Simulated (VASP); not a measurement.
# InAs (P6_3mc) in VASP: further runs, part 2 of 2

VASP 6.6.1. Earlier steps stand in the parts before.

**3. Relaxation of cell and atoms, LDA**

This run uses another cell than the first one, of 27.41 Å³/atom, 0.961 times its volume.

Contents of INCAR:

```
SYSTEM = InAs
  ALGO = Normal
  EDIFF = 1E-7
  EDIFFG = -0.002
  ENCUT = 520
  IBRION = 2
  ISIF = 3
  ISMEAR = 0
  LASPH = .True.
  LCHARG = .False.
  LREAL = .False.
  LWAVE = .False.
  NELM = 60
  NSW = 80
  PREC = Accurate
  SIGMA = 0.02
```

Contents of KPOINTS:

```
k-points
0
Gamma
  9 9 6
  0 0 0
```

Contents of POSCAR:

```
InAs                                    
1.0
    4.2546977246      0.0000000000      0.0000000000
   -2.1273488623      3.6846763187      0.0000000000
    0.0000000000      0.0000000000      6.9942061950
  In              As            
     2     2
Direct
     0.6666666699999979    0.3333333300000021    0.5006009778518957
     0.3333333300000021    0.6666666699999979    0.0006009778518958
     0.6666666699999979    0.3333333300000021    0.8748990221480996
     0.3333333300000021    0.6666666699999979    0.3748990221480994
```

Potentials or basis: VASP PAW LDA potentials, release 64 (In_d, As).

On the command line:

```console
$ cat potpaw_LDA.64/In_d/POTCAR potpaw_LDA.64/As/POTCAR > POTCAR
$ mpirun -np 1 vasp_std > vasp.out
```

OUTCAR:

```text
SYSTEM = InAs
   EDIFF = 1E-7
   EDIFFG = -0.002
   ENCUT = 520
   IBRION = 2
   ISIF = 3
   ISMEAR = 0
   LASPH = .True.
   LREAL = .False.
   NELM = 60
   NSW = 80
   PREC = Accurate

 ion  position               nearest neighbor table
   1  0.667  0.333  0.501-   4 2.61   4 2.61   4 2.61   3 2.62
   2  0.333  0.667  0.001-   3 2.61   3 2.61   3 2.61   4 2.62
   3  0.667  0.333  0.875-   2 2.61   2 2.61   2 2.61   1 2.62
   4  0.333  0.667  0.375-   1 2.61   1 2.61   1 2.61   2 2.62

  LATTYP: Found a hexagonal cell.
 ALAT       =     4.2546977246
 C/A-ratio  =     1.6438785192

  Lattice vectors:

 A1 = (   4.2546977246,   0.0000000000,   0.0000000000)
 A2 = (  -2.1273488623,   3.6846763187,   0.0000000000)
 A3 = (   0.0000000000,   0.0000000000,   6.9942061950)

Analysis of symmetry for initial positions (statically):
=====================================================================
 Subroutine PRICEL returns:
 Original cell was already a primitive cell.

 Routine SETGRP: Setting up the symmetry group for a
 hexagonal supercell.

[... 175 lines left out ...]
 E-fermi :   4.4763     XC(G=0):  -9.4424

 val. band max:        4.4763369824   @ k =   0.0000   0.0000   0.0000
 cond. band min:       4.4763375267   @ k =   0.0000   0.0000   0.0000
 fundamental gap:      0.0000005444
 Fermi energy:         4.4763372544

 k-point     1 :       0.0000    0.0000    0.0000
  band No.  band energies     occupation
      1     -10.0876      2.00000
      2      -9.9547      2.00000
      3      -9.9496      2.00000
      4      -9.9496      2.00000
      5      -9.9288      2.00000
      6      -9.9288      2.00000
[... 589 lines left out ...]
     21       8.0025      0.00000
     22      10.0110      0.00000

 [... further k-points ...]

------------------------ aborting loop because EDIFF is reached ----------------------------------------

  FORCE on cell =-STRESS in cart. coord.  units (eV):
  Direction    XX          YY          ZZ          XY          YZ          ZX
  --------------------------------------------------------------------------------------
  -------------------------------------------------------------------------------------
  Total       -0.0071716     -0.0071716      0.0025277      0.0000000      0.0000000      0.0000000
  in kB       -0.1047894     -0.1047894      0.0369337      0.0000000      0.0000000      0.0000000
  external PRESSURE =      -0.0575484 kB  Pullay stress =       0.0000000 kB

 VOLUME and BASIS-vectors are now :
 -----------------------------------------------------------------------------
  energy-cutoff  :      520.00
  volume of cell :      109.65
      direct lattice vectors                 reciprocal lattice vectors
     4.254697725  0.000000000  0.000000000     0.235034323  0.135697130  0.000000000
    -2.127348862  3.684676319  0.000000000     0.000000000  0.271394259  0.000000000
     0.000000000  0.000000000  6.994206195     0.000000000  0.000000000  0.142975482

 POSITION                                       TOTAL-FORCE (eV/Angst)
 -----------------------------------------------------------------------------------
      2.12735      1.22823      3.50131         0.000000     -0.000000      0.001125
     -0.00000      2.45645      0.00420        -0.000000      0.000000      0.001125
      2.12735      1.22823      6.11922         0.000000     -0.000000     -0.001125
     -0.00000      2.45645      2.62212        -0.000000     -0.000000     -0.001125
 -----------------------------------------------------------------------------------
    total drift:                               -0.000011      0.000006      0.000086

  FREE ENERGIE OF THE ION-ELECTRON SYSTEM (eV)
  ---------------------------------------------------
  free  energy   TOTEN  =       -18.0242746823 eV

  energy  without entropy=      -18.0242282469  energy(sigma->0) =      -18.02425146

 reached required accuracy - stopping structural energy minimisation
```

OSZICAR:

```text
N       E                     dE             d eps       ncg     rms          rms(c)
DAV:   1     0.299361962882E+03    0.29936E+03   -0.17079E+04  2112   0.184E+03
DAV:   2     0.124130647565E+02   -0.28695E+03   -0.28255E+03  2142   0.422E+02
DAV:   3    -0.175024916406E+02   -0.29916E+02   -0.29525E+02  2660   0.151E+02
DAV:   4    -0.186175617320E+02   -0.11151E+01   -0.11135E+01  2436   0.321E+01
DAV:   5    -0.186667102609E+02   -0.49149E-01   -0.49144E-01  3188   0.621E+00    0.693E+00
DAV:   6    -0.181059583272E+02    0.56075E+00   -0.11186E+00  2884   0.153E+01    0.367E+00
DAV:   7    -0.180328181332E+02    0.73140E-01   -0.46902E-01  3306   0.486E+00    0.820E-01
DAV:   8    -0.180249127219E+02    0.79054E-02   -0.53544E-02  3192   0.297E+00    0.491E-01
DAV:   9    -0.180243847449E+02    0.52798E-03   -0.29289E-03  3272   0.687E-01    0.259E-01
DAV:  10    -0.180242924149E+02    0.92330E-04   -0.88727E-04  2978   0.391E-01    0.772E-02
DAV:  11    -0.180242768597E+02    0.15555E-04   -0.33602E-04  2954   0.284E-01    0.258E-02
DAV:  12    -0.180242745825E+02    0.22772E-05   -0.19154E-05  3356   0.389E-02    0.110E-02
DAV:  13    -0.180242746433E+02   -0.60812E-07   -0.35240E-06  3324   0.118E-02    0.267E-03
DAV:  14    -0.180242746823E+02   -0.38979E-07   -0.13259E-07  1800   0.283E-03
   1 F= -.18024275E+02 E0= -.18024251E+02  d E =-.180243E+02
```

CONTCAR:

```text
InAs
   1.00000000000000
     4.2546977245999997    0.0000000000000000    0.0000000000000000
    -2.1273488622999999    3.6846763186999998    0.0000000000000000
     0.0000000000000000    0.0000000000000000    6.9942061950000003
  In              As
     2     2
Direct
     0.6666666699999979    0.3333333300000021    0.5006009778518958
     0.3333333300000021    0.6666666699999979    0.0006009778518958
     0.6666666699999979    0.3333333300000021    0.8748990221480994
     0.3333333300000021    0.6666666699999979    0.3748990221480994

  0.00000000E+00  0.00000000E+00  0.00000000E+00
  0.00000000E+00  0.00000000E+00  0.00000000E+00
  0.00000000E+00  0.00000000E+00  0.00000000E+00
  0.00000000E+00  0.00000000E+00  0.00000000E+00
```

Wall time 1.9 min (1 thread of Intel Xeon Platinum 8559C (Emerald Rapids), shared host); peak memory 0.25 GiB.

What came out:

```
Free energy             : -18.0243 eV
Pressure after relaxing : 0.0 GPa
Band gap on the k mesh  : none (metal or under the smearing width)
```

Final structure:
```yaml
crystal:
  lattice:
    - [4.25470, 0.00000, 0.00000]
    - [-2.12735, 3.68468, 0.00000]
    - [0.00000, 0.00000, 6.99421]
  atoms:
    - { symbol: In, position: [0.66667, 0.33333, 0.50060] }
    - { symbol: In, position: [0.33333, 0.66667, 0.00060] }
    - { symbol: As, position: [0.66667, 0.33333, 0.87490] }
    - { symbol: As, position: [0.33333, 0.66667, 0.37490] }
```

Caveat: the relaxation stopped at its first step, so nothing moved; this crystal is a semiconductor, whose small gap the functional closes, so the metal is an error of the method.
